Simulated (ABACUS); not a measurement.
# Tl2S in ABACUS: convergence with density cutoff

Input of the first run (density cutoff 160 Ry); the others differ in this setting and in those tied to it:

Contents of INPUT:

```
INPUT_PARAMETERS
suffix              Tl2S
calculation         scf
basis_type          pw
pseudo_dir          ./
symmetry            1
dft_functional      GGA_X_RPBE+GGA_C_PBE
ecutwfc             40
pseudo_rcut         10
nspin               1
nbands              20
ks_solver           dav
smearing_method     mp
smearing_sigma      0.00734986
scf_thr             1e-08
scf_nmax            100
mixing_type         broyden
mixing_beta         0.7
cal_force           1
cal_stress          1
ecutrho             160
kpar                4
```

STRU

```
ATOMIC_SPECIES
Tl 204.3800 tl_pbe_v1.2.uspp.F.UPF
S 32.0600 s_pbe_v1.4.uspp.F.UPF

LATTICE_CONSTANT
1.8897261246

LATTICE_VECTORS
4.0500000000 0.0000000000 0.0000000000
-2.0250000000 3.5074028853 0.0000000000
0.0000000000 0.0000000000 6.0633333333

ATOMIC_POSITIONS
Direct

Tl
0.0
2
0.6666666667 0.3333333333 0.2742000000 1 1 1
0.3333333333 0.6666666667 0.7258000000 1 1 1

S
0.0
1
0.0000000000 0.0000000000 0.0000000000 1 1 1
```

Contents of KPT:

```
K_POINTS
0
Gamma
6 6 4 0 0 0
```

Potentials or basis: GBRV ultrasoft 1.5 PBE, plane waves.

Command:

```sh
$ OMP_NUM_THREADS=1 mpirun -np 4 abacus > log
```

The cell comes from a database or a generator and needn't be the stable form of this composition.

Hardware: 4 MPI ranks on AMD EPYC 9R45 96-Core Processor (Zen 5) (shared host).

| density cutoff | energy less the tightest run, at zero smearing (meV/atom) | pressure (GPa) | largest force (eV/Å) | SCF cycles | CPU time (s) |
| --- | --- | --- | --- | --- | --- |
| 160 Ry | -0.40 | 4.52 | 0.188 | 9 | 46 |
| 200 Ry | -0.27 | 4.48 | 0.189 | 9 | 59 |
| 240 Ry | -1.28 | 4.54 | 0.188 | 9 | 75 |
| 320 Ry | -0.69 | 4.49 | 0.187 | 9 | 110 |
| 400 Ry | 0.10 | 4.51 | 0.189 | 9 | 140 |
| 480 Ry | -0.29 | 4.53 | 0.187 | 9 | 180 |
| 640 Ry | 0.00 | 4.52 | 0.187 | 9 | 270 |

Against the tightest run, the energy stays within 1 meV/atom from 320 Ry on; the pressure stays within 0.1 GPa from 160 Ry on; the largest force stays within 0.005 eV/Å from 160 Ry on. The tightest run that finished is the yardstick and may itself not be fully converged.

Caveat, for the tightest run too: the potentials were made for another functional, which shifts forces and pressure. The run has no spin-orbit coupling, so splittings on Tl are missing.
